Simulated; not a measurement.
GaN: a vibration from a frozen displacement

Theory: DFT PBE, scalar-relativistic, plane waves, PAW. The runs took a 420 eV cutoff, a Γ-centred 6×6×6 mesh and Gaussian smearing (0.05 eV). No spin polarisation. Energies are free energies at this smearing, counted from the undisturbed cell; pressure is positive in compression.

Reference structure (as given, not relaxed at this level; it stands at 5.0 GPa; this zinc-blende form isn't the usual structure):

```
Ga N
1.0
     4.50700    0.00000    0.00000
     0.00000   -4.50700    0.00000
     0.00000    0.00000   -4.50700
Ga N
4 4
Direct
  0.00000 0.50000 0.50000
  0.50000 0.00000 0.50000
  0.50000 0.50000 0.00000
  0.00000 0.00000 0.00000
  0.75000 0.75000 0.75000
  0.25000 0.25000 0.75000
  0.25000 0.75000 0.25000
  0.75000 0.25000 0.25000
```

Atom 1 (Ga) is moved by x along the Cartesian unit vector (0.000, 0.000, 1.000); the cell and all other atoms stay fixed. The cell's volume is 91.55 Å³; the moved atoms weigh 69.723 u together and the others 265.197 u. Some rows repeat others by symmetry and weren't run.

| x (Å) | ΔE (meV/cell) | total force on the moved atoms along the move (eV/Å) | pressure (GPa) |
| --- | --- | --- | --- |
| -0.6000 | 2773.57 | 7.7741 | 14.4178 |
| -0.5400 | 2315.03 | 7.4862 | 12.9047 |
| -0.4800 | 1878.10 | 7.0545 | 11.4481 |
| -0.4200 | 1471.19 | 6.4872 | 10.0793 |
| -0.3600 | 1102.09 | 5.7963 | 8.8275 |
| -0.3000 | 777.79 | 4.9969 | 7.7198 |
| -0.2400 | 504.28 | 4.1063 | 6.7797 |
| -0.1800 | 286.48 | 3.1429 | 6.0273 |
| -0.1200 | 128.22 | 2.1251 | 5.4774 |
| 0.0000 | 0.00 | 0.0000 | 5.0297 |
| 0.1200 | 128.22 | -2.1251 | 5.4774 |
| 0.1800 | 286.48 | -3.1429 | 6.0273 |
| 0.2400 | 504.28 | -4.1063 | 6.7797 |
| 0.3000 | 777.79 | -4.9969 | 7.7198 |
| 0.3600 | 1102.09 | -5.7963 | 8.8275 |
| 0.4200 | 1471.19 | -6.4872 | 10.0793 |
| 0.4800 | 1878.10 | -7.0545 | 11.4481 |
| 0.5400 | 2315.03 | -7.4862 | 12.9047 |
| 0.6000 | 2773.57 | -7.7741 | 14.4178 |

**Question.** What frequency belongs to this motion?

**Answer.** The force constant is k = −dF/dx = 17.709 eV/Å², from the parabola through x = -0.1200, 0 and 0.1200. In every cell the moved atoms swing against the rest, so the mass is μ = m₁m₂/(m₁ + m₂) = 55.208 u, and ν̃ = 521.5 cm⁻¹ × √(|k|/μ) = 295 cm⁻¹, at this cell's pressure of 5.0 GPa. The pattern needn't be a normal mode: ν̃² is then a weighted mean of the squared nonzero frequencies at the zone centre of this cell, taken without macroscopic field, so it lies between the lowest and the highest of them.

**Question.** How far does the harmonic law reach?

**Answer.** At x = -0.600 Å, kx²/2 = 3187.65 meV against the computed 2773.57 meV (-13.0 %): the well softens in this direction at large amplitude.

**Question.** The pressure changes with x². What does that say about the frequency under compression?

**Answer.** With E = k(V)x²/2, k ∝ V^(−2γ) and x scaling with the cell as V^(1/3), P − P0 = −∂E/∂V = (2γ − 2/3) ΔE/V. At x = 0.1800 Å, V(P − P0) = 91.55 × 0.99760 / 160.2 eV = 570.04 meV and ΔE = 286.48 meV, so γ = 1/3 + V(P − P0)/(2ΔE) = 1.33. This is the Grüneisen parameter of the motion under uniform scaling of the cell: shrinking the cell evenly by 1 % in volume raises the frequency by about 1.33 %.

The restoring force comes from the polar covalent bonds between the displaced Ga and its four N neighbours. Along a cube axis, two of these bonds shorten while two lengthen, and the site symmetry forbids a cubic term in the energy. The softening at large amplitude is therefore an even-order effect. It probably arises because the long bonds stretch by more than the short ones contract, and stretched bonds lose stiffness.

The value of 295 cm⁻¹ should not be read as the transverse optical frequency of zinc-blende GaN, which is well known to lie much higher. Moving one Ga of four also brings in zone-boundary modes folded into the cubic cell, and the heavy cation takes part mainly in their acoustic branches.

The positive Grüneisen parameter of 1.33 fits bonds that stiffen as they shorten. As an average dominated by the stiffer modes, however, it doesn't exclude the softening under pressure that transverse acoustic zone-boundary modes often show in tetrahedral semiconductors.

Time and hardware: 10 of the runs behind this (PBE single point; inputs of 8 atoms) needed 3.4 to 12 s of wall time each (median 10 s), on 1 to 2 threads of Arm Neoverse V1 or Intel Xeon 6975P-C (Granite Rapids). Launch command of the longest: `dft run input.yaml --threads 2 --pin off --max-ram 5120MiB --backend cpu --events-out ev --progress --plain --runs-dir out`. The hosts were shared, so the times are rough. The program was a development build.
